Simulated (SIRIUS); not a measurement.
**HfRu under changes of volume**

One of the cells (17.234 Å³/atom); the others are scaled copies at fixed shape and fractional positions:

```
Hf Ru
1.0
     3.25441    0.00000    0.00000
     0.00000    3.25441    0.00000
     0.00000    0.00000    3.25441
Hf Ru
1 1
Cartesian
  0.0000 0.0000 0.0000
  1.6272 1.6272 1.6272
```

| Quantity | Value |
| --- | --- |
| Program | SIRIUS 7.10.0 |
| Functional | PBE |
| Potentials or basis | PseudoDojo 0.4.1 PBE standard (scalar relativistic) |
| Cutoff | 1152 eV |
| Density cutoff | 4606 eV |
| k mesh | 8 × 8 × 8 |
| Occupations | fermi-dirac, width 0.05 eV |
| Spin | no spin polarisation |

| volume (Å³/atom) | energy over the lowest point (meV/atom) | pressure (GPa) |
| --- | --- | --- |
| 15.882 | 64.38 | 17.4 |
| 16.220 | 32.96 | 12.1 |
| 16.558 | 12.37 | 7.2 |
| 17.234 | 0.00 | -1.2 |
| 17.572 | 6.33 | -4.8 |
| 17.910 | ? | ? |

What does the run at 17.910 Å³/atom give?

Energy over the lowest point 19.86 meV/atom; pressure -8.0 GPa.

Worked out: A Birch-Murnaghan fit of order 3 (a polynomial in V^(-2/3)) to the other rows has its minimum at 17.13 Å³/atom with B0 = V·E''(V) = 200 GPa and B' = 4.0. It gives 20.01 meV/atom at 17.910 Å³/atom, against the run's 19.86, and -dE/dV = -8.1 GPa, against -8.0.

Energies are extrapolated to zero smearing.

Time and hardware: 6 timed runs behind this (PBE single point; inputs of 2 atoms) took 72 to 81 s of wall time each (median 75 s), on one thread of Arm Neoverse V1. The hosts were shared with other jobs, which can slow a run.
